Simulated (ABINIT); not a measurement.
# Cr (P6_3/mmc) in ABINIT: reference runs

How does Cr come out in PBE? The cell is run as given.

Program: ABINIT 10.8.3 (patched build). These are calculated values, not measurements. Logs are shortened: lines on timing, memory, paths and dates and some standing lists are left out, and cuts for length are marked. The log counts tension as positive stress, the text compression.

**1. Starting point**

The structure is hexagonal, space group P6_3/mmc (No. 194). The conventional cell has a = 2.714 Å, b = 2.714 Å, c = 4.410 Å, α = 90.00°, β = 90.00°, γ = 120.00°. Cr (site symmetry -6m2) has 12 Cr at 2.71 Å as nearest neighbours.

This isn't the form of Cr at room conditions, which is bcc.

**2. Single point, PBE, collinear spin, ferromagnetic start**

run.abi reads:

```
# Pseudopotentials
pp_dirpath "./"
pseudos "Cr.GGA_PBE-JTH.xml"

# Structure
structure "poscar:POSCAR"
natom 2

# Plane-wave basis
ecut 23.0
pawecutdg 45.0

# k points
kptopt 1
ngkpt 11 11 6
nshiftk 1
shiftk 0.0 0.0 0.0

# Exchange and correlation
ixc 11

# Bands and occupations
nband 20
occopt 3
tsmear 0.05 eV

# Spin
nsppol 2
spinat
     0.0000000000     0.0000000000     3.0000000000
     0.0000000000     0.0000000000     3.0000000000

# SCF cycle
nstep 100
tolvrs 1.0e-9

# Output
iomode 3
prtwf 0
prteig 0
prtebands 0
enunit 1
prtden 1
prtvha 1
prtvclmb 1
prtpot 1
```

POSCAR reads:

```
Cr
1.0
    2.7140000000      0.0000000000      0.0000000000
   -1.3570000000      2.3503929459      0.0000000000
    0.0000000000      0.0000000000      4.4100000000
Cr
2
Direct
    0.6666666667      0.3333333333      0.7500000000  Cr
    0.3333333333      0.6666666667      0.2500000000  Cr
```

Potentials or basis: JTH PAW PBE v2.0.

The run is started by

```console
$ abinit run.abi > log 2>&1
```

run.abo:

```text
.Version 10.8.3 of ABINIT
 Symmetries : space group P6_3/m m c (#194); Bravais hP (primitive hexag.)
================================================================================
 Values of the parameters that define the memory need of the present run
     intxc =       0    ionmov =       0      iscf =      17    lmnmax =      18
     lnmax =       6     mgfft =      36  mpssoang =       3    mqgrid =    3001
     natom =       2  nloc_mem =       2    nspden =       2   nspinor =       1
    nsppol =       2      nsym =      24    n1xccc =       1    ntypat =       1
    occopt =       3   xclevel =       2
       mpw =        1021          nfft =       20736          nkpt =          64
 PAW method is used; the additional fine FFT grid is defined by:
   mgfftf=        54    nfftf =     55296
================================================================================
================================================================================

--------------------------------------------------------------------------------
------------- Echo of variables that govern the present computation ------------
--------------------------------------------------------------------------------
 -outvars: echo values of preprocessed input variables --------
            acell      1.0000000000E+00  1.0000000000E+00  1.0000000000E+00 Bohr
              amu      5.19961000E+01
             ecut      2.30000000E+01 Hartree
           enunit           1
                       outvar_i_n : Printing only first  50 k-points.
              ixc          11
                       outvar_i_n : Printing only first  50 k-points.
         kptrlatt       11    0    0      0   11    0      0    0    6
          kptrlen      5.00021533E+01
            natom           2
            nband          20
            ngfft          24      24      36
          ngfftdg          32      32      54
             nkpt          64
           nspden           2
           nsppol           2
            nstep         100
             nsym          24
           ntypat           1
                       prtocc : prtvol=0, do not print more k-points.
                       1.000000  1.000000  1.000000  1.000000  1.000000  1.000000
                       1.000000  1.000000  1.000000  1.000000  1.000000  1.000000
                       1.000000  1.000000  0.000000  0.000000  0.000000  0.000000
                       0.000000  0.000000
                       1.000000  1.000000  1.000000  1.000000  1.000000  1.000000
                       1.000000  1.000000  1.000000  1.000000  1.000000  1.000000
                       1.000000  1.000000  0.000000  0.000000  0.000000  0.000000
                       0.000000  0.000000
                       1.000000  1.000000  1.000000  1.000000  1.000000  1.000000
                       1.000000  1.000000  1.000000  1.000000  1.000000  1.000000
                       1.000000  1.000000  0.000000  0.000000  0.000000  0.000000
                       0.000000  0.000000
                       1.000000  1.000000  1.000000  1.000000  1.000000  1.000000
                       1.000000  1.000000  1.000000  1.000000  1.000000  1.000000
                       1.000000  1.000000  0.000000  0.000000  0.000000  0.000000
                       0.000000  0.000000
                       1.000000  1.000000  1.000000  1.000000  1.000000  1.000000
[... 168 lines left out ...]
                       1.000000  1.000000  1.000000  1.000000  1.000000  1.000000
                       1.000000  1.000000  0.000000  0.000000  0.000000  0.000000
                       0.000000  0.000000
                       1.000000  1.000000  1.000000  1.000000  1.000000  1.000000
                       1.000000  1.000000  1.000000  1.000000  1.000000  1.000000
                       1.000000  1.000000  0.000000  0.000000  0.000000  0.000000
                       0.000000  0.000000
                       1.000000  1.000000  1.000000  1.000000  1.000000  1.000000
                       1.000000  1.000000  1.000000  1.000000  1.000000  1.000000
                       1.000000  1.000000  0.000000  0.000000  0.000000  0.000000
                       0.000000  0.000000
                       1.000000  1.000000  1.000000  1.000000  1.000000  1.000000
                       1.000000  1.000000  1.000000  1.000000  1.000000  1.000000
                       1.000000  1.000000  0.000000  0.000000  0.000000  0.000000
                       0.000000  0.000000
                       prtocc : prtvol=0, do not print more k-points.
           occopt           3
        pawecutdg      4.50000000E+01 Hartree
         pawxcdev           0
        prtebands           0
           prteig           0
           prtpot           1
         prtvclmb           1
           prtvha           1
            prtwf           0
            rprim      5.1287167057E+00  0.0000000000E+00  0.0000000000E+00
                      -2.5643583529E+00  4.4415989560E+00  0.0000000000E+00
                       0.0000000000E+00  0.0000000000E+00  8.3336922153E+00
          spgroup         194
           spinat      0.0000000000E+00  0.0000000000E+00  3.0000000000E+00
                       0.0000000000E+00  0.0000000000E+00  3.0000000000E+00
           tolvrs      1.00000000E-09
           tsmear      1.83746611E-03 Hartree
            typat      1  1
           useylm           1
                       outvars : Printing only first  50 k-points.
           xangst      1.3570000000E+00  7.8346431530E-01  3.3075000000E+00
                       9.6921692124E-19  1.5669286306E+00  1.1025000000E+00
            xcart      2.5643583529E+00  1.4805329853E+00  6.2502691614E+00
                       1.8315545377E-18  2.9610659707E+00  2.0834230538E+00
             xred      6.6666666667E-01  3.3333333333E-01  7.5000000000E-01
                       3.3333333333E-01  6.6666666667E-01  2.5000000000E-01
            znucl       24.00000

================================================================================

 chkinp: Checking input parameters for consistency.

================================================================================
[... 75 lines left out ...]

 Cartesian components of stress tensor (hartree/bohr^3)
  sigma(1 1)=  9.13678243E-04  sigma(3 2)=  0.00000000E+00
  sigma(2 2)=  9.13678242E-04  sigma(3 1)=  0.00000000E+00
  sigma(3 3)=  7.61921172E-04  sigma(2 1)=  0.00000000E+00

--- !ResultsGS
iteration_state: {dtset: 1, }
comment   : Summary of ground state results
lattice_vectors:
- [  5.1287167,   0.0000000,   0.0000000, ]
- [ -2.5643584,   4.4415990,   0.0000000, ]
- [  0.0000000,   0.0000000,   8.3336922, ]
lattice_lengths: [   5.12872,    5.12872,    8.33369, ]
lattice_angles: [ 90.000,  90.000, 120.000, ] # degrees, (23, 13, 12)
lattice_volume:   1.8983903E+02
convergence: {deltae:  2.188E-12, res2:  4.365E-10, residm:  2.033E-04, diffor: null, }
etotal    :  -1.74789220E+02
entropy   :   0.00000000E+00
fermie    :   2.98473758E-01
cartesian_stress_tensor: # hartree/bohr^3
- [  9.13678243E-04,   0.00000000E+00,   0.00000000E+00, ]
- [  0.00000000E+00,   9.13678242E-04,   0.00000000E+00, ]
- [  0.00000000E+00,   0.00000000E+00,   7.61921172E-04, ]
pressure_GPa:  -2.5393E+01
xred      :
- [  6.6667E-01,   3.3333E-01,   7.5000E-01, Cr]
- [  3.3333E-01,   6.6667E-01,   2.5000E-01, Cr]
cartesian_forces: # hartree/bohr
- [ -2.62506722E-29,   1.51558327E-29,  -0.00000000E+00, ]
- [  2.62506722E-29,  -1.51558327E-29,  -0.00000000E+00, ]
force_length_stats: {min:   3.03116653E-29, max:   3.03116653E-29, mean:   3.03116653E-29, }
...

 Integrated electronic and magnetization densities in atomic spheres:
 ------------------------------------------------------------------------------------------------------------
 Radius=ratsph(iatom), smearing ratsm=  0.0000. Diff(up-dn)=approximate z local magnetic moment.
    Atom    Radius    up_density   dn_density  Total(up+dn)  Diff(up-dn)
    1 Cr   2.10818     6.379576     5.629610     12.009186     0.749965
    2 Cr   2.10818     6.379576     5.629610     12.009186     0.749965
 ------------------------------------------------------------------------------------------------------------
  Sum:                12.759152    11.259221     24.018373     1.499931
 Total magnetization (from the atomic spheres):                1.499931
 Total magnetization (exact up - dn):                          1.711912

================================================================================

 ----iterations are completed or convergence reached----

 Mean square residual over all n,k,spin=   11.957E-08; max=  20.329E-05
 reduced coordinates (array xred) for    2 atoms
       0.666666666667      0.333333333333      0.750000000000
       0.333333333333      0.666666666667      0.250000000000
 rms dE/dt=  1.0993E-28; max dE/dt=  1.3463E-28; dE/dt below (all hartree)
    1       0.000000000000     -0.000000000000      0.000000000000
    2      -0.000000000000      0.000000000000      0.000000000000

 cartesian coordinates (angstrom) at end:
    1      1.35700000000000     0.78346431530000     3.30750000000000
    2      0.00000000000000     1.56692863060000     1.10250000000000

 cartesian forces (hartree/bohr) at end:
    1     -0.00000000000000     0.00000000000000    -0.00000000000000
    2      0.00000000000000    -0.00000000000000    -0.00000000000000
 frms,max,avg= 1.7500448E-29 2.6250672E-29   0.000E+00  0.000E+00  0.000E+00 h/b

 cartesian forces (eV/Angstrom) at end:
    1     -0.00000000000000     0.00000000000000    -0.00000000000000
    2      0.00000000000000    -0.00000000000000    -0.00000000000000
 frms,max,avg= 8.9990923E-28 1.3498638E-27   0.000E+00  0.000E+00  0.000E+00 e/A
 length scales=  1.000000000000  1.000000000000  1.000000000000 bohr
              =  0.529177210544  0.529177210544  0.529177210544 angstroms
 Fermi (or HOMO) energy (eV) =   8.12188   Average Vxc (eV)= -12.16039
 Eigenvalues (   eV  ) for nkpt=  64  k points, SPIN UP:
 kpt#   1, nband= 20, wtk=  0.00138, kpt=  0.0000  0.0000  0.0000 (reduced coord)
 -63.85806  -63.77153  -35.30467  -34.95933  -34.95933  -34.89307  -34.89307  -34.81838
   0.82565    4.51637    7.45734    7.45734    7.50678    7.82646    7.82646    8.27098
   8.27098    8.58813    9.51500    9.51500
 prteigrs : prtvol=0 or 1, do not print more k-points.

 Eigenvalues (   eV  ) for nkpt=  64  k points, SPIN DOWN:
 kpt#   1, nband= 20, wtk=  0.00138, kpt=  0.0000  0.0000  0.0000 (reduced coord)
 -63.05013  -62.96151  -34.55721  -34.13672  -34.13672  -34.06946  -34.06946  -34.06066
   1.12038    4.95807    8.09183    8.17786    8.17786    8.56475    8.56475    8.84787
   9.07628    9.07628   10.34829   10.34829
 prteigrs : prtvol=0 or 1, do not print more k-points.

--- !EnergyTerms
iteration_state     : {dtset: 1, }
comment             : Components of total free energy in Hartree
kinetic             :  3.02574717790913E+01
hartree             :  3.65348758811720E+01
xc                  : -9.35292321808126E+00
Ewald energy        : -1.24095918227988E+02
psp_core            :  7.96857481367120E+00
local_psp           : -1.05174809390531E+02
PAW spherical_terms : -1.09252459412918E+01
internal            : -1.74787974303958E+02
'-kT*entropy'       : -1.26604911758779E-03
total_energy        : -1.74789240353076E+02
total_energy_eV     : -4.75625753088915E+03
...

--- !EnergyTermsDC
iteration_state     : {dtset: 1, }
comment             : '"Double-counting" decomposition of free energy'
band_energy         : -2.18055774292472E+01
Ewald energy        : -1.24095918227988E+02
psp_core            :  7.96857481367120E+00
xc_dc               : -3.37151517378288E+01
PAW spherical_terms : -3.13988087025736E+00
internal            : -1.74787953451650E+02
'-kT*entropy'       : -1.26604911758779E-03
total_energy_dc     : -1.74789219500768E+02
total_energy_dc_eV  : -4.75625696346895E+03
...

--- !EnergyTermsWithPAWCore
iteration_state     : {dtset: 1, }
comment             : 'Components of total free energy, including PAW core contributions'
Total energy        : -2.10170335821412E+03
Total energy DC     : -2.10170333736181E+03
Total energy (eV)   : -5.71902618548398E+04
Total energy DC (eV): -5.71902612874196E+04
...

 Cartesian components of stress tensor (hartree/bohr^3)
  sigma(1 1)=  9.13678243E-04  sigma(3 2)=  0.00000000E+00
  sigma(2 2)=  9.13678242E-04  sigma(3 1)=  0.00000000E+00
  sigma(3 3)=  7.61921172E-04  sigma(2 1)=  0.00000000E+00

-Cartesian components of stress tensor (GPa)         [Pressure= -2.5393E+01 GPa]
- sigma(1 1)=  2.68813420E+01  sigma(3 2)=  0.00000000E+00
- sigma(2 2)=  2.68813419E+01  sigma(3 1)=  0.00000000E+00
- sigma(3 3)=  2.24164948E+01  sigma(2 1)=  0.00000000E+00

== END DATASET(S) ==============================================================
================================================================================

 -outvars: echo values of variables after computation  --------
            acell      1.0000000000E+00  1.0000000000E+00  1.0000000000E+00 Bohr
           etotal     -1.7478921950E+02
            fcart     -2.6250672221E-29  1.5155832673E-29 -0.0000000000E+00
                       2.6250672221E-29 -1.5155832673E-29 -0.0000000000E+00
            rprim      5.1287167057E+00  0.0000000000E+00  0.0000000000E+00
                      -2.5643583529E+00  4.4415989560E+00  0.0000000000E+00
                       0.0000000000E+00  0.0000000000E+00  8.3336922153E+00
           strten      9.1367824262E-04  9.1367824156E-04  7.6192117173E-04
                       0.0000000000E+00  0.0000000000E+00  0.0000000000E+00
           xangst      1.3570000000E+00  7.8346431530E-01  3.3075000000E+00
                       9.6921692124E-19  1.5669286306E+00  1.1025000000E+00
             xred      6.6666666667E-01  3.3333333333E-01  7.5000000000E-01
                       3.3333333333E-01  6.6666666667E-01  2.5000000000E-01
 Calculation completed.
```

Run time: 2.3 min. Hardware: 1 thread of Arm Neoverse V1, shared host; peak memory 0.19 GiB.

Results:

```yaml
Free_energy: -4756.2570 eV
Pressure: -25.4 GPa
Band_gap_on_the_k_mesh: none (metal or under the smearing width)
Net_moment: 1.71 μB per cell
Site_moments: Cr +0.75 μB
Valence_electrons_inside_the_program's_atomic_spheres: Cr 12.01 (radii [1.1156] Å)
```

Caveat: so large a pressure means that the cell lies far from this level's equilibrium, or that cutoff or potentials fall short.
